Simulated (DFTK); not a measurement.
Si:

```xyz
4
Lattice="3.8313 0.0000 0.0000 -1.9157 3.3180 0.0000 0.0000 0.0000 6.3326" Properties=species:S:1:pos:R:3 pbc="T T T"
Si    1.9157    1.1060    5.9336
Si    0.0000    2.2120    2.7673
Si    1.9157    1.1060    3.5653
Si    0.0000    2.2120    0.3990
```

This isn't the form of Si at room conditions, which is diamond.

Base run:

| Quantity | Value |
| --- | --- |
| Program | DFTK 0.8.2 |
| Functional | PBE |
| Potentials or basis | dojo.nc.sr.pbe.v0_4_1.standard.upf (PBE) |
| Cutoff | 653 eV |
| k mesh | 8 × 8 × 4 |
| Occupations | fermi-dirac, width 0.05 eV |
| Spin | no spin polarisation |

Its results: band gap on the k mesh 0.42 eV, indirect (least direct gap 1.02 eV); pressure 1.4 GPa; largest force 0.007 eV/Å.

The run is repeated on the same cell with these changes: functional from PBE to PBEsol; potentials or basis from dojo.nc.sr.pbe.v0_4_1.standard.upf (PBE) to dojo.nc.sr.pbesol.v0_4_1.standard.upf (PBEsol). What comes out?

Band gap on the k mesh 0.30 eV, indirect (least direct gap 0.94 eV); pressure -0.6 GPa; largest force 0.009 eV/Å.

A k mesh can miss the band edges.

Wall times with 4 atoms in the input: PBE single point, 70 s on one thread of Intel Xeon Platinum 8581C (Emerald Rapids); PBEsol single point, 4 min on one thread of Intel Xeon at 2.5 GHz (Skylake/Cascade Lake). Launch command: `julia --threads=1 run.jl`. This isn't a like-for-like benchmark. The hosts were shared, so the times are rough.
